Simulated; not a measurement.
**BaZnAsF: properties at the relaxed cell**

An exercise on one series of results from a longer session: the logs are not shown, and one member is left open.

Method: DFT PBE, scalar-relativistic, plane waves, PAW.

## Starting point

It takes space group P4/nmm (No. 129, tetragonal). The conventional cell has a = 4.270 Å, b = 4.270 Å, c = 9.618 Å, α = 90.00°, β = 90.00°, γ = 90.00°. Around Ba (site symmetry 4mm) lie 4 F at 2.65 Å. Zn (site symmetry -4m2) has 4 As at 2.61 Å as nearest neighbours. Around As (site symmetry 4mm) lie 4 Zn at 2.61 Å. Around F (site symmetry -4m2) lie 4 Ba at 2.65 Å.

As a file:

```cif
data_structure
_symmetry_space_group_name_H-M 'P 1'
_symmetry_Int_Tables_number 1
_cell_length_a 4.2697
_cell_length_b 4.2697
_cell_length_c 9.6184
_cell_angle_alpha 90.000
_cell_angle_beta 90.000
_cell_angle_gamma 90.000
_cell_volume 175.35
loop_
_atom_site_label
_atom_site_type_symbol
_atom_site_fract_x
_atom_site_fract_y
_atom_site_fract_z
_atom_site_occupancy
Ba1 Ba 0.00000 0.50000 0.83666 1
Ba2 Ba 0.50000 0.00000 0.16334 1
Zn1 Zn 0.50000 0.50000 0.50000 1
Zn2 Zn 0.00000 0.00000 0.50000 1
As1 As 0.00000 0.50000 0.34369 1
As2 As 0.50000 0.00000 0.65631 1
F1 F 0.50000 0.50000 0.00000 1
F2 F 0.00000 0.00000 0.00000 1
```

It goes back to an entry of the Materials Project.

It is the result of an earlier relaxation at this level (volume 21.92 Å³/atom; gap on the mesh: 0.27 eV).

The first run:

Contents of input.yaml:

```yaml
crystal:
  lattice:
    - [4.2697016738, 0.0, 0.0]
    - [0.0, 4.2697016738, 0.0]
    - [0.0, 0.0, 9.6184313143]
  atoms:
    - { symbol: Ba, position: [0.0, 0.5, 0.8366619986] }
    - { symbol: Ba, position: [0.5, 0.0, 0.1633380014] }
    - { symbol: Zn, position: [0.5, 0.5, 0.5] }
    - { symbol: Zn, position: [0.0, 0.0, 0.5] }
    - { symbol: As, position: [0.0, 0.5, 0.3436877689] }
    - { symbol: As, position: [0.5, 0.0, 0.6563122311] }
    - { symbol: F, position: [0.5, 0.5, 0.0] }
    - { symbol: F, position: [0.0, 0.0, 0.0] }
basis:
  ecutwfc: 420
kpoints:
  mp_grid: { grid: [8, 8, 4] }
hamiltonian:
  xc: pbesol
scf:
  occupations: { method: gaussian, width: 0.01 }
output:
  forces: true
  stress: true
  eigenvalues: true
relax:
  adjacent_minimum: "off"
  f_tol: 0.005
  max_steps: 50
  cell: { stress_tol: 0.05 }
```

Run with:

```console
dft run input.yaml --threads 4 --pin off --max-ram 10240MiB --backend cpu --events-out ev --progress --plain --runs-dir out
```

Among the steps run: Relaxing with PBEsol; Relaxing with PBE+D3(BJ); The cell under LDA; Relaxing with r2SCAN.

One of the session's tables, all rows but one given; the rest of the session is left out.

It belongs to the step «One structure, several functionals». 

| functional | a (Å) | b (Å) | c (Å) | volume (Å³/atom) | gap on the mesh (eV) |
| --- | --- | --- | --- | --- | --- |
| PBE | 4.270 | 4.270 | 9.618 | 21.92 | 0.27 |
| PBEsol | ? | ? | ? | ? | ? |
| PBE+D3(BJ) | 4.216 | 4.216 | 9.466 | 21.03 | 0.28 |
| LDA | 4.141 | 4.141 | 9.276 | 19.89 | 0.15 |
| r2SCAN | 4.234 | 4.234 | 9.562 | 21.43 | 0.59 |

Estimate the missing values for PBEsol.

**Answer.** a (Å): 4.193; b (Å): 4.193; c (Å): 9.410; volume (Å³/atom): 20.68; gap on the mesh (eV): 0.23. In the column «a (Å)» it lies between LDA (4.141) and PBE+D3(BJ) (4.216).

Wall time of the runs with 8 atoms in the input, where recorded: PBE cell relaxation, 31 s; LDA cell relaxation, 38 s; PBE+D3(BJ) cell relaxation, 40 s; PBEsol cell relaxation, 41 s; r2SCAN cell relaxation, 47 s. They ran on 4 threads of Intel Xeon 6975P-C (Granite Rapids). This isn't a like-for-like benchmark. The hosts were shared, so the times are rough. The program was a development build.
